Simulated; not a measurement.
**CsAu under changes of volume**

One of the cells (38.600 Å³/atom); the others are scaled copies at fixed shape and fractional positions:

```xyz
2
Lattice="4.2580 0.0000 0.0000 0.0000 4.2580 0.0000 0.0000 0.0000 4.2580" Properties=species:S:1:pos:R:3 pbc="T T T"
Au    0.0000    0.0000    0.0000
Cs    2.1290    2.1290    2.1290
```

```yaml
Program: an electronic-structure code
Functional: LDA
Potentials_or_basis: built-in PAW
Cutoff: "420 eV (not typed: the program's choice for these potentials)"
k_mesh: 6 × 6 × 6
Occupations: fermi-dirac, width 0.05 eV
Spin: no spin polarisation
```

```tsv
volume (Å³/atom)	energy over the lowest point (meV/atom)	pressure (GPa)	gap on the mesh (eV)
36.284	0.00	-1.5	0.81
37.056	7.87	-1.8	0.83
37.828	16.84	-2.0	0.86
38.600	?	?	?
39.372	37.52	-2.3	0.91
40.144	48.96	-2.4	0.94
40.916	60.99	-2.6	0.97
```

Q: What does the run at 38.600 Å³/atom give?

A: Energy over the lowest point 26.77 meV/atom; pressure -2.2 GPa; gap on the mesh 0.89 eV.

Worked out: A Birch-Murnaghan fit of order 3 (a polynomial in V^(-2/3)) to the other rows has no minimum within the range. It gives 26.77 meV/atom at 38.600 Å³/atom, against the run's 26.77, and -dE/dV = -2.1 GPa, against -2.2. A straight line through the other rows of the gap, of slope 1.34 eV per unit of ln V, gives 0.89 eV, against the run's 0.89.

Energies are extrapolated to zero smearing.

Caveats: spin-orbit coupling is left out, which moves the levels of the heavy elements; the PAW data sets come from PBE, with cores solved anew for the run's functional, which leaves a small shift of forces and pressure.

A mesh can miss the band edges.

Cost: 7 timed runs behind this (LDA single point; inputs of 2 atoms) took 0.97 to 1.3 s of wall time each (median 1 s), on 2 threads of Arm Neoverse V1. Launch command: `dft run input.yaml --threads 2 --pin off --max-ram 5632MiB --backend cpu --events-out ev --progress --plain --runs-dir out`. The hosts were shared, so the times are rough. The program was a development build.
